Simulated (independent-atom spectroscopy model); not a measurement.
## NaIn: photoelectron survey

Material: NaIn, density 4.645 g/cm³ (from a cell in the Crystallography Open Database). Peak areas are calculated for a homogeneous solid (computed cross sections, dipole angular factors, TPP-2M paths, tabulated binding energies of the elements, no chemical shifts). The TPP-2M gap parameter is set to 0, which shortens the paths if the solid is an insulator. At this photon energy non-dipole terms are ignored and TPP-2M is extrapolated. Listed are full shells bound by more than 14 eV, with kinetic energy above 150 eV and area above 1 % of the strongest (a doublet is listed only if both partners pass the cuts on binding and kinetic energy, and then whole if its stronger partner passes 1 %); Auger lines and the 2s levels of N, O and F are left out, and shallow levels are bands in real solids.

Conditions: photon energy 9251.7 eV, 90° between source and analyser.

```
binding energy (eV)  assignment  relative intensity
               73.5       In 4p                 6.5
              122.9       In 4s                 4.6
              443.9    In 3d5/2                 4.3
              451.4    In 3d3/2                 3.2
              665.3    In 3p3/2                22.6
              703.2    In 3p1/2                12.9
              827.2       In 3s                21.2
             1070.8       Na 1s                 9.6
             3730.0    In 2p3/2               100.0
             3938.0    In 2p1/2                56.0
             4238.0       In 2s                69.1
```
